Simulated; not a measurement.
**HgTe: a film clamped to a substrate**

Computed with an electronic-structure code, DFT PBEsol, scalar-relativistic, plane waves, PAW. Settings: plane waves to 420 eV, k-mesh 12×12×4 (Γ-centred), Gaussian smearing 0.03 eV. Spin–orbit coupling is left out, which matters for the heavy elements here. No spin polarisation. Energies are free energies at this smearing, counted from the undisturbed cell; pressure is positive in compression.

Reference structure (relaxed at this level; this form isn't the usual structure):

```xyz
6
Lattice="4.5112 0.0000 0.0000 -2.2556 3.9068 0.0000 0.0000 0.0000 10.1606" Properties=species:S:1:pos:R:3 pbc="T T T"
Hg    1.4529    2.5165    0.0000
Hg    1.6053    0.0000    6.7737
Hg   -0.8027    1.3902    3.3869
Te    1.2206    2.1142    5.0803
Te    2.0699    0.0000    1.6934
Te   -1.0350    1.7926    8.4672
```

The cell (6 atoms, V0 = 179.07 Å³) is strained by p along both x and y and by q along z, fractional coordinates fixed. τp = (1/V0) ∂E/∂p = (σxx + σyy)(1 + p)(1 + q) and τq = (1/V0) ∂E/∂q = σzz(1 + p)², with tension positive.

```csv
p,q,ΔE (meV/atom),τp (GPa),τq (GPa)
0.000,0.000,0.00,-0.04,0.00
-0.050,0.000,55.44,-12.74,-5.42
0.050,0.000,41.14,8.26,3.53
0.000,-0.050,18.33,-5.03,-4.07
0.000,0.050,16.01,3.77,3.32
```

Q: Get the second derivatives of the energy density.

A: Central differences give A = ∂τp/∂p = 210 GPa (C11 + C22 + 2 C12), C = ∂τq/∂q = 74 GPa (C33) and the cross term B = ∂τq/∂p = 89 GPa (C13 + C23); ∂τp/∂q = 88 GPa must equal B, and any difference shows higher-order terms. Steps this large leave an error of some per cent of A or C in all of these, which can swamp a small B. The ions are clamped.

Q: A film of this crystal grows with z along the normal on a substrate that imposes p. How does its thickness respond, and what does the misfit cost?

A: Count p and q from the stress-free cell. A free surface needs τq = 0, so q = −(B/C) p = -1.21 p. The energy density left is (A − B²/C) p²/2 = M p², with the biaxial modulus M = 51 GPa; a misfit of 1 % costs 0.95 meV/atom, against 1.96 meV/atom if the thickness were held.

Forces appear on the atoms along this scan, and letting them relax would lower the energy and soften the response. The gap closes along the scan, which can put kinks into the curve.

Timing: 13 of the runs behind this (PBEsol single point; inputs of 6 atoms) took 25 to 64 s of wall time each (median 30 s), on 1 to 2 threads of Intel Xeon 6975P-C (Granite Rapids) or Intel Xeon Platinum 8259CL (Skylake/Cascade Lake). Launch command of the longest: `dft run input.yaml --threads 1 --pin off --max-ram 2560MiB --backend cpu --events-out ev --progress --plain --runs-dir out`. The hosts were shared, so the times are rough. The program was a development build.
